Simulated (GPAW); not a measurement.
# TiP (P6_3/mmc) in GPAW: further runs

Runs on TiP. Level: PBEsol. Tasks: relaxation of cell and atoms.

All numbers are computed with GPAW 26.7.0; they aren't measurements. Logs are shortened: lines on timing, memory, paths and dates and some standing lists are left out, and cuts for length are marked. The log counts tension as positive stress, the text compression.

## Step 1: Starting point

Symmetry: P6_3/mmc, No. 194, hexagonal system. Conventional cell: a = 4.234 Å, b = 4.234 Å, c = 4.871 Å, α = 90.00°, β = 90.00°, γ = 120.00°. Around Ti (site symmetry -6m2) lie 5 P at 2.44 Å. P (site symmetry -6m2) has 5 Ti at 2.44 Å as nearest neighbours.

The cell comes from a database or a generator and needn't be the stable form of this composition.

## Step 2: Relaxation of cell and atoms, PBEsol

File run.py:

```python
from ase import Atoms
from ase.filters import FrechetCellFilter
from ase.io import write
from ase.optimize import BFGS
from gpaw import GPAW, PW, setup_paths

setup_paths.insert(0, '.')

atoms = Atoms(['Ti', 'Ti', 'P', 'P'],
              cell=[[4.2339101657, 0.0, 0.0],
                    [-2.1169550828, 3.6666737608, 0.0],
                    [0.0, 0.0, 4.870924]],
              scaled_positions=[[0.3333333333, 0.6666666667, 0.25],
                                [0.6666666667, 0.3333333333, 0.75],
                                [0.6666666667, 0.3333333333, 0.25],
                                [0.3333333333, 0.6666666667, 0.75]],
              pbc=True)

calc = GPAW(mode=PW(600),
            xc='PBEsol',
            kpts={'size': (5, 5, 4), 'gamma': True},
            occupations={'name': 'fermi-dirac', 'width': 0.05},
            nbands=33,
            convergence={'density': 1e-05, 'forces': 0.0001},
            maxiter=150,
            txt='gpaw.txt')
atoms.calc = calc
opt = BFGS(FrechetCellFilter(atoms), trajectory='relax.traj', logfile='-')
done = opt.run(fmax=0.02, steps=60)
calc.write('gs.gpw')
write('result.traj', atoms)
print('Converged:', done)
print('Cell:', atoms.cell.cellpar().round(4))
print('Volume:', round(atoms.get_volume(), 4))
print(atoms.get_scaled_positions().round(5))
```

Potentials or basis: PAW data sets generated in the run's folder for this functional, pw.

Run with:

```
$ gpaw-setup -f PBEsol P Ti
$ OMP_NUM_THREADS=1 python run.py
```

gpaw.txt:

```text
__  _  _
 | _ |_)|_||  |
 |__||  | ||/\| - 26.7.0

Input parameters:
  mode=PW(ecut=600.0),
  convergence={'density': 1e-05, 'forces': 0.0001},
  kpts=MonkhorstPack(size=(5, 5, 4), gamma=True),
  maxiter=150,
  nbands=33,
  occupations=Occupations(name='fermi-dirac', width=0.05),
  xc=XC(name='PBEsol')

Diagonalizing LCAO Hamiltonian
Converting LCAO to pw mode

        P   Ti

        Ti  P

Atoms  # Å, Bohr magnetons
|   | symbol |         x |        y |        z |    initial magnetic moments |
|---|--------|-----------|----------|----------|-----------------------------|
| 0 |     Ti | -0.000000 | 2.444449 | 1.217731 | ( 0.0000,  0.0000,  0.0000) |
| 1 |     Ti |  2.116955 | 1.222225 | 3.653193 | ( 0.0000,  0.0000,  0.0000) |
| 2 |      P |  2.116955 | 1.222225 | 1.217731 | ( 0.0000,  0.0000,  0.0000) |
| 3 |      P | -0.000000 | 2.444449 | 3.653193 | ( 0.0000,  0.0000,  0.0000) |

Unit cell  # Å
| periodic |         x |        y |        z |  lengths |     angles |
|----------|-----------|----------|----------|----------|------------|
|      yes |  4.233910 | 0.000000 | 0.000000 | 4.233910 |  90.000000 |
|      yes | -2.116955 | 3.666674 | 0.000000 | 4.233910 |  90.000000 |
|      yes |  0.000000 | 0.000000 | 4.870924 | 4.870924 | 120.000000 |

Number of symmetries: 12
Symmetry operations  # r_c * U_cc + t_c -> r_c
|    | kind |            matrix            |
|----|------|------------------------------|
|  0 |  σ   |  1, 1, 0,  0,-1, 0,  0, 0, 1 |
|  1 |  S6  |  1, 1, 0, -1, 0, 0,  0, 0,-1 |
|  2 |  E   |  1, 0, 0,  0, 1, 0,  0, 0, 1 |
|  3 |  C2  |  1, 0, 0, -1,-1, 0,  0, 0,-1 |
|  4 |  C2  |  0, 1, 0,  1, 0, 0,  0, 0,-1 |
|  5 |  C3  |  0, 1, 0, -1,-1, 0,  0, 0, 1 |
|  6 |  S6  |  0,-1, 0,  1, 1, 0,  0, 0,-1 |
|  7 |  σ   |  0,-1, 0, -1, 0, 0,  0, 0, 1 |
|  8 |  σ   | -1, 0, 0,  1, 1, 0,  0, 0, 1 |
|  9 |  i   | -1, 0, 0,  0,-1, 0,  0, 0,-1 |
| 10 |  C3  | -1,-1, 0,  1, 0, 0,  0, 0, 1 |
| 11 |  C2  | -1,-1, 0,  0, 1, 0,  0, 0,-1 |

BZ-sampling:
  Number of BZ points: 100
  Number of IBZ points: 17

  Monkhorst-Pack size: [5, 5, 4]
  Monkhorst-Pack shift: [0.0, 0.0, 0.125]

K-points  # in reciprocal-cell coordinates
|     |                                coordinates |     weight |
|-----|--------------------------------------------|------------|
|   0 | (  0.00000000,   0.00000000,   0.00000000) | 0.01000000 |
|   1 | (  0.00000000,   0.00000000,   0.25000000) | 0.02000000 |
|   2 | (  0.00000000,   0.00000000,   0.50000000) | 0.01000000 |
|   3 | (  0.20000000,   0.00000000,  -0.25000000) | 0.06000000 |
|   4 | (  0.20000000,   0.00000000,   0.00000000) | 0.06000000 |
|   5 | (  0.20000000,   0.00000000,   0.25000000) | 0.06000000 |
|   6 | (  0.20000000,   0.00000000,   0.50000000) | 0.06000000 |
|   7 | (  0.40000000,  -0.20000000,   0.00000000) | 0.06000000 |
|   8 | (  0.40000000,  -0.20000000,   0.25000000) | 0.12000000 |
|   9 | (  0.40000000,  -0.20000000,   0.50000000) | 0.06000000 |
| ... |                                            |            |
[... 104 lines left out ...]
convergence criteria:
- Maximum integral of absolute [dens]ity change: 1e-05 electrons / valence electron
- Maximum change in the atomic [forces] across last 2 cycles: 0.0001 eV/Ang OR
Maximum error relative to the maximum force is below inf
- Maximum [total energy] change in last 3 cyles: 0.0005 eV / valence electron
- Maximum integral of absolute [eigenst]ate change: 4e-08 eV^2 / valence electron
maximum number of iterations: 150

SCF iterations
|iter     | |      energy | eigst |  dens |force |
|---------|-|-------------|-------|-------|------|
|iter:   1| |  -30.249470 | +0.38 |       |      |
|iter:   2| |  -30.026866 | -2.03 | -1.06 |      |
|iter:   3| |  -29.465084 | -1.50 | -1.13 |      |
|iter:   4| |  -29.449163 | -2.58 | -1.55 |      |
|iter:   5| |  -29.441931 | -2.99 | -1.82 |      |
|iter:   6| |  -29.442526c| -4.29 | -2.44 |      |
|iter:   7| |  -29.442535c| -5.36 | -3.15 |      |
|iter:   8| |  -29.442538c| -6.46 | -3.79 |      |
|iter:   9| |  -29.442538c| -7.79c| -4.65 |      |
|iter:  10| |  -29.442538c| -8.27c| -5.24c|      |
|iter:  11| |  -29.442538c| -8.83c| -5.87c|-3.70 |
|iter:  12| |  -29.442538c| -9.34c| -6.29c|-4.70c|

Converged in 12 steps
Energy contributions relative to reference atoms: (reference = -64969.278781)

Energy contributions:
  Kinetic:          26.277445
  Coulomb:         -26.208555
  Zero:             -0.063066
  External:          0.000000
  Xc:              -29.421012
  Entropy:          -0.054700
  Spinorbit:         0.000000
  ----------------------------
  Free energy:     -29.469888
  Extrapolated:    -29.442538

dipole moment: (0.000002, 0.000003, 0.000004)  # |e|*Ang

Fermi level: 6.915
Eigenvalues  # (at kpt = [0.000, 0.000, 0.000])
| band index |      eig [eV] | occ [0-2] |
|------------|---------------|-----------|
|          0 |       -50.088 |     2.000 |
|        ... |               |           |
|         10 |         2.762 |     2.000 |
|         11 |         3.451 |     2.000 |
|         12 |         3.451 |     2.000 |
|         13 |         4.071 |     2.000 |
|         14 |         4.071 |     2.000 |
|         15 |         6.327 |     2.000 |
[... 8 lines left out ...]
|         24 |        11.002 |     0.000 |
|         25 |        11.290 |     0.000 |
|        ... |               |           |
|         32 |        17.135 |     0.000 |

No gap
No difference between direct/indirect transitions

Stress tensor  # eV/Ang^3
|         x |         y |        z |
|-----------|-----------|----------|
|  0.020988 | -0.000000 | 0.000000 |
| -0.000000 |  0.020988 | 0.000000 |
|  0.000000 |  0.000000 | 0.021083 |

Forces  # eV/Ang
|        x |        y |        z |
|----------|----------|----------|
|  0.00000 |  0.00000 | -0.00000 |  # Ti   0
| -0.00000 | -0.00000 |  0.00000 |  # Ti   1
|  0.00000 | -0.00000 | -0.00000 |  # P    2
| -0.00000 | -0.00000 |  0.00000 |  # P    3

Interpolating wave functions to new cell

        P   Ti

        Ti  P

Atoms  # Å, Bohr magnetons
|   | symbol |         x |        y |        z |    initial magnetic moments |
|---|--------|-----------|----------|----------|-----------------------------|
| 0 |     Ti | -0.000000 | 2.440988 | 1.215999 | ( 0.0000,  0.0000,  0.0000) |
| 1 |     Ti |  2.113957 | 1.220494 | 3.647997 | ( 0.0000,  0.0000,  0.0000) |
| 2 |      P |  2.113957 | 1.220494 | 1.215999 | ( 0.0000,  0.0000,  0.0000) |
| 3 |      P | -0.000000 | 2.440988 | 3.647997 | ( 0.0000,  0.0000,  0.0000) |

Unit cell  # Å
| periodic |         x |         y |         z |  lengths |     angles |
|----------|-----------|-----------|-----------|----------|------------|
|      yes |  4.227915 |  0.000000 | -0.000000 | 4.227915 |  90.000000 |
|      yes | -2.113957 |  3.661482 | -0.000000 | 4.227915 |  90.000000 |
|      yes | -0.000000 | -0.000000 |  4.863996 | 4.863996 | 120.000000 |
[... 216 lines left out ...]
Forces  # eV/Ang
|        x |        y |        z |
|----------|----------|----------|
| -0.00000 |  0.00000 |  0.00000 |  # Ti   0
|  0.00000 | -0.00000 | -0.00000 |  # Ti   1
|  0.00000 |  0.00000 |  0.00000 |  # P    2
|  0.00000 | -0.00000 | -0.00000 |  # P    3

Interpolating wave functions to new cell

        P   Ti

        Ti  P

Atoms  # Å, Bohr magnetons
|   | symbol |         x |        y |        z |    initial magnetic moments |
|---|--------|-----------|----------|----------|-----------------------------|
| 0 |     Ti | -0.000000 | 2.417852 | 1.204740 | ( 0.0000,  0.0000,  0.0000) |
| 1 |     Ti |  2.093922 | 1.208926 | 3.614218 | ( 0.0000,  0.0000,  0.0000) |
| 2 |      P |  2.093922 | 1.208926 | 1.204740 | ( 0.0000,  0.0000,  0.0000) |
| 3 |      P | -0.000000 | 2.417852 | 3.614218 | ( 0.0000,  0.0000,  0.0000) |

Unit cell  # Å
| periodic |         x |        y |         z |  lengths |     angles |
|----------|-----------|----------|-----------|----------|------------|
|      yes |  4.187843 | 0.000000 | -0.000000 | 4.187843 |  90.000000 |
|      yes | -2.093922 | 3.626779 |  0.000000 | 4.187843 |  90.000000 |
|      yes |  0.000000 | 0.000000 |  4.818958 | 4.818958 | 120.000000 |

Number of symmetries: 12
Symmetry operations  # r_c * U_cc + t_c -> r_c
|    | kind |            matrix            |
|----|------|------------------------------|
|  0 |  σ   |  1, 1, 0,  0,-1, 0,  0, 0, 1 |
|  1 |  S6  |  1, 1, 0, -1, 0, 0,  0, 0,-1 |
|  2 |  E   |  1, 0, 0,  0, 1, 0,  0, 0, 1 |
|  3 |  C2  |  1, 0, 0, -1,-1, 0,  0, 0,-1 |
|  4 |  C2  |  0, 1, 0,  1, 0, 0,  0, 0,-1 |
|  5 |  C3  |  0, 1, 0, -1,-1, 0,  0, 0, 1 |
|  6 |  S6  |  0,-1, 0,  1, 1, 0,  0, 0,-1 |
|  7 |  σ   |  0,-1, 0, -1, 0, 0,  0, 0, 1 |
|  8 |  σ   | -1, 0, 0,  1, 1, 0,  0, 0, 1 |
|  9 |  i   | -1, 0, 0,  0,-1, 0,  0, 0,-1 |
| 10 |  C3  | -1,-1, 0,  1, 0, 0,  0, 0, 1 |
| 11 |  C2  | -1,-1, 0,  0, 1, 0,  0, 0,-1 |

BZ-sampling:
  Number of BZ points: 100
  Number of IBZ points: 17

  Monkhorst-Pack size: [5, 5, 4]
  Monkhorst-Pack shift: [0.0, 0.0, 0.125]

K-points  # in reciprocal-cell coordinates
|     |                                coordinates |     weight |
|-----|--------------------------------------------|------------|
|   0 | (  0.00000000,   0.00000000,   0.00000000) | 0.01000000 |
|   1 | (  0.00000000,   0.00000000,   0.25000000) | 0.02000000 |
|   2 | (  0.00000000,   0.00000000,   0.50000000) | 0.01000000 |
|   3 | (  0.20000000,   0.00000000,  -0.25000000) | 0.06000000 |
|   4 | (  0.20000000,   0.00000000,   0.00000000) | 0.06000000 |
|   5 | (  0.20000000,   0.00000000,   0.25000000) | 0.06000000 |
|   6 | (  0.20000000,   0.00000000,   0.50000000) | 0.06000000 |
|   7 | (  0.40000000,  -0.20000000,   0.00000000) | 0.06000000 |
|   8 | (  0.40000000,  -0.20000000,   0.25000000) | 0.12000000 |
|   9 | (  0.40000000,  -0.20000000,   0.50000000) | 0.06000000 |
| ... |                                            |            |
[... 178 lines left out ...]
Forces  # eV/Ang
|        x |        y |        z |
|----------|----------|----------|
|  0.00000 | -0.00000 | -0.00000 |  # Ti   0
| -0.00000 |  0.00000 |  0.00000 |  # Ti   1
|  0.00000 | -0.00000 | -0.00000 |  # P    2
| -0.00000 |  0.00000 |  0.00000 |  # P    3

Interpolating wave functions to new cell

        P   Ti

        Ti  P

Atoms  # Å, Bohr magnetons
|   | symbol |         x |        y |        z |    initial magnetic moments |
|---|--------|-----------|----------|----------|-----------------------------|
| 0 |     Ti | -0.000000 | 2.418342 | 1.205265 | ( 0.0000,  0.0000,  0.0000) |
| 1 |     Ti |  2.094346 | 1.209171 | 3.615794 | ( 0.0000,  0.0000,  0.0000) |
| 2 |      P |  2.094346 | 1.209171 | 1.205265 | ( 0.0000,  0.0000,  0.0000) |
| 3 |      P | -0.000000 | 2.418342 | 3.615794 | ( 0.0000,  0.0000,  0.0000) |

Unit cell  # Å
| periodic |         x |        y |         z |  lengths |     angles |
|----------|-----------|----------|-----------|----------|------------|
|      yes |  4.188691 | 0.000000 | -0.000000 | 4.188691 |  90.000000 |
|      yes | -2.094346 | 3.627513 |  0.000000 | 4.188691 |  90.000000 |
|      yes |  0.000000 | 0.000000 |  4.821059 | 4.821059 | 120.000000 |

Number of symmetries: 12
Symmetry operations  # r_c * U_cc + t_c -> r_c
|    | kind |            matrix            |
|----|------|------------------------------|
|  0 |  σ   |  1, 1, 0,  0,-1, 0,  0, 0, 1 |
|  1 |  S6  |  1, 1, 0, -1, 0, 0,  0, 0,-1 |
|  2 |  E   |  1, 0, 0,  0, 1, 0,  0, 0, 1 |
|  3 |  C2  |  1, 0, 0, -1,-1, 0,  0, 0,-1 |
|  4 |  C2  |  0, 1, 0,  1, 0, 0,  0, 0,-1 |
|  5 |  C3  |  0, 1, 0, -1,-1, 0,  0, 0, 1 |
|  6 |  S6  |  0,-1, 0,  1, 1, 0,  0, 0,-1 |
|  7 |  σ   |  0,-1, 0, -1, 0, 0,  0, 0, 1 |
|  8 |  σ   | -1, 0, 0,  1, 1, 0,  0, 0, 1 |
|  9 |  i   | -1, 0, 0,  0,-1, 0,  0, 0,-1 |
| 10 |  C3  | -1,-1, 0,  1, 0, 0,  0, 0, 1 |
| 11 |  C2  | -1,-1, 0,  0, 1, 0,  0, 0,-1 |

BZ-sampling:
  Number of BZ points: 100
  Number of IBZ points: 17

  Monkhorst-Pack size: [5, 5, 4]
  Monkhorst-Pack shift: [0.0, 0.0, 0.125]

K-points  # in reciprocal-cell coordinates
|     |                                coordinates |     weight |
|-----|--------------------------------------------|------------|
|   0 | (  0.00000000,   0.00000000,   0.00000000) | 0.01000000 |
|   1 | (  0.00000000,   0.00000000,   0.25000000) | 0.02000000 |
|   2 | (  0.00000000,   0.00000000,   0.50000000) | 0.01000000 |
|   3 | (  0.20000000,   0.00000000,  -0.25000000) | 0.06000000 |
|   4 | (  0.20000000,   0.00000000,   0.00000000) | 0.06000000 |
|   5 | (  0.20000000,   0.00000000,   0.25000000) | 0.06000000 |
|   6 | (  0.20000000,   0.00000000,   0.50000000) | 0.06000000 |
|   7 | (  0.40000000,  -0.20000000,   0.00000000) | 0.06000000 |
|   8 | (  0.40000000,  -0.20000000,   0.25000000) | 0.12000000 |
|   9 | (  0.40000000,  -0.20000000,   0.50000000) | 0.06000000 |
| ... |                                            |            |
[... 638 lines left out ...]
|         15 |         6.605 |     2.000 |
[... 8 lines left out ...]
|         24 |        11.459 |     0.000 |
|         25 |        11.819 |     0.000 |
|        ... |               |           |
|         32 |        17.606 |     0.000 |

No gap
No difference between direct/indirect transitions

Stress tensor  # eV/Ang^3
|         x |         y |         z |
|-----------|-----------|-----------|
|  0.000697 | -0.000000 | -0.000000 |
| -0.000000 |  0.000697 |  0.000000 |
| -0.000000 |  0.000000 |  0.000038 |

Forces  # eV/Ang
|        x |        y |        z |
|----------|----------|----------|
| -0.00000 |  0.00000 |  0.00000 |  # Ti   0
|  0.00000 | -0.00000 | -0.00000 |  # Ti   1
|  0.00000 |  0.00000 |  0.00000 |  # P    2
|  0.00000 | -0.00000 | -0.00000 |  # P    3

# Writing to gs.gpw (mode='')
```

Run time: 5.1 min. Hardware: 1 thread of Intel Xeon at 2.50GHz (Skylake/Cascade Lake), shared host; peak memory 0.25 GiB.

Results:

- Free energy: -29.4891 eV
- Relaxed volume: 18.32 Å³/atom
- Relaxed cell: a = 4.187 Å, b = 4.187 Å, c = 4.827 Å, α = 90.00°, β = 90.00°, γ = 120.00°
- Space group after relaxing (to 0.05 Å): P6_3/mmc (No. 194)
- Energy gained by relaxing: 5.1 meV/atom
- Ionic steps: 6
- Pressure after relaxing: -0.1 GPa
- Band gap on the k mesh: none (metal or under the smearing width)

Stress tensor (GPa, compression positive):
```
-0.11  0.00  0.00
 0.00 -0.11  0.00
 0.00  0.00 -0.01
```

The path:
```tsv
step	energy change (eV)	largest force (eV/Å)	pressure (GPa)	volume (Å³)
1	0.0000	0.0000	-3.37	75.62
2	-0.0055	0.0000	-2.94	75.30
3	-0.0200	0.0000	0.10	73.19
4	-0.0201	0.0000	0.00	73.25
5	-0.0203	0.0000	-0.07	73.29
6	-0.0204	0.0000	-0.08	73.29
```

Final structure:
```xyz
4
Lattice="4.1873 0.0000 0.0000 -2.0937 3.6263 0.0000 0.0000 0.0000 4.8266" Properties=species:S:1:pos:R:3 pbc="T T T"
Ti    0.0000    2.4175    1.2067
Ti    2.0937    1.2088    3.6200
P     2.0937    1.2088    1.2067
P     0.0000    2.4175    3.6200
```

Caveat: the real-space grid changes only in steps as the cell moves.

## Step 3: Relaxation of cell and atoms, PBEsol, target pressure 2 GPa, at which the enthalpy is minimised

Changes to run.py since step 2:

```diff
@@ -4,2 +4,3 @@
 from ase.optimize import BFGS
+from ase.units import GPa
 from gpaw import GPAW, PW, setup_paths
@@ -27,3 +28,3 @@
 atoms.calc = calc
-opt = BFGS(FrechetCellFilter(atoms), trajectory='relax.traj', logfile='-')
+opt = BFGS(FrechetCellFilter(atoms, scalar_pressure=2 * GPa), trajectory='relax.traj', logfile='-')
 done = opt.run(fmax=0.02, steps=60)
```

Potentials or basis: PAW data sets generated in the run's folder for this functional, pw.

Run with:

```
$ gpaw-setup -f PBEsol P Ti
$ OMP_NUM_THREADS=1 python run.py
```

Wall time 5.1 min (1 thread of Intel Xeon at 2.50GHz (Skylake/Cascade Lake), shared host); peak memory 0.25 GiB.

The run converged. Its results:

```
Free energy                                            : -29.4790 eV
Relaxed volume                                         : 18.01 Å³/atom
Relaxed cell                                           : a = 4.162 Å, b = 4.162 Å, c = 4.803 Å, α = 90.00°, β = 90.00°, γ = 120.00°
Space group after relaxing (to 0.05 Å)                 : P6_3/mmc (No. 194)
Energy change on relaxing (the enthalpy is what falls) : -2.8 meV/atom
Ionic steps                                            : 6
Pressure after relaxing                                : 1.9 GPa
Band gap on the k mesh                                 : none (metal or under the smearing width)
```

Stress tensor (GPa, compression positive):
```
1.84 0.00 0.00
0.00 1.84 0.00
0.00 0.00 1.99
```

Step by step:
```tsv
step	energy change (eV)	largest force (eV/Å)	pressure (GPa)	volume (Å³)
1	0.0000	0.0000	-3.37	75.62
2	-0.0084	0.0000	-2.68	75.11
3	-0.0076	0.0000	2.25	71.87
4	-0.0100	0.0000	1.99	72.01
5	-0.0107	0.0000	1.92	72.05
6	-0.0110	0.0000	1.89	72.06
```

Final structure:
```
Ti P
1.0
     4.16221    0.00000    0.00000
    -2.08110    3.60458    0.00000
     0.00000    0.00000    4.80279
Ti P
2 2
Direct
  0.33333 0.66667 0.25000
  0.66667 0.33333 0.75000
  0.66667 0.33333 0.25000
  0.33333 0.66667 0.75000
```

Levels at points of the mesh, in eV from the Fermi level:
```csv
k point,band 14,band 15,band 16,band 17,band 18,band 19,band 20,band 21
"(0.00, 0.00, 0.00)",-2.96,-2.96,-0.64,-0.64,-0.05,0.74,1.41,1.41
"(0.00, 0.00, 0.50)",-3.58,-3.58,-3.58,1.18,1.18,1.18,1.18,2.79
```

Caveat: the real-space grid changes only in steps as the cell moves.

[end of part 1 of 2]
